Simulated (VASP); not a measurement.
The system is AgBiSCl2.

```
CELL_PARAMETERS angstrom
1.98550 -6.85600 0.00000
1.98550 6.85600 0.00000
0.00000 0.00000 8.82400
ATOMIC_POSITIONS crystal
Ag 0.00000 0.00000 0.50000
Ag 0.00000 0.00000 0.00000
Bi 0.70849 0.29152 0.25000
Bi 0.29152 0.70849 0.75000
S 0.08097 0.91903 0.25000
S 0.91903 0.08097 0.75000
Cl 0.65622 0.34378 0.56215
Cl 0.34378 0.65622 0.06215
Cl 0.34378 0.65622 0.43785
Cl 0.65622 0.34378 0.93785
```

| Item | Value |
| --- | --- |
| Program | VASP 6.6.1 |
| Task | relaxation of cell and atoms |
| Functional | LDA |
| Potentials or basis | VASP PAW LDA potentials, release 64 (Ag, Bi_d, S, Cl) |
| Cutoff | 600 eV |
| k mesh | 8 × 8 × 4 |
| Occupations | gaussian, width 0.03 eV |
| Spin | no spin polarisation |

At the start: pressure -3.5 GPa; volume 24.02 Å³/atom.

Q: Where does the relaxation end?

A: Over 17 steps the energy falls by 25.7 meV/atom and the volume is 22.30 Å³/atom (-7.2 %); space group Cmcm (No. 63, to 0.05 Å).

Step by step:
```tsv
step	energy change (eV)	largest force (eV/Å)	pressure (GPa)	volume (Å³)
1	0.0000	0.4387	-3.50	240.23
2	-0.1936	0.5554	1.50	222.40
3	-0.2084	0.4976	0.32	225.87
4	-0.2360	0.1744	-0.02	225.72
5	-0.2377	0.1162	-0.10	225.67
6	-0.2467	0.0773	-0.19	225.17
7	-0.2527	0.0397	-0.29	224.34
8	-0.2538	0.0706	0.31	222.38
9	-0.2542	0.0552	0.09	223.07
10	-0.2553	0.0342	0.07	223.06
11	-0.2563	0.0725	0.03	223.02
12	-0.2570	0.0261	-0.04	223.22
13	-0.2571	0.0205	-0.06	223.27
14	-0.2572	0.0187	0.05	222.92
15	-0.2572	0.0211	0.06	222.92
16	-0.2574	0.0124	0.05	222.93
17	-0.2575	0.0049	0.03	222.95
```

Final structure:
```xyz
10
Lattice="1.9742 -6.5927 0.0000 1.9742 6.5927 0.0000 0.0000 0.0000 8.5649" Properties=species:S:1:pos:R:3 pbc="T T T"
Ag    0.0000    0.0000    4.2825
Ag    0.0000    0.0000    0.0000
Bi    1.9742   -2.8432    2.1412
Bi    1.9742    2.8432    6.4237
S     1.9742    5.5428    2.1412
S     1.9742   -5.5428    6.4237
Cl    1.9742   -2.0514    4.8323
Cl    1.9742    2.0514    0.5499
Cl    1.9742    2.0514    3.7326
Cl    1.9742   -2.0514    8.0151
```

Time and hardware: the LDA cell relaxation behind this (10 atoms in its input) took 56 min of wall time on 4 MPI ranks of Intel Xeon Platinum 8488C (Sapphire Rapids). Command: `mpirun -np 4 vasp_std > vasp.out`. The host was shared, so the time is rough.
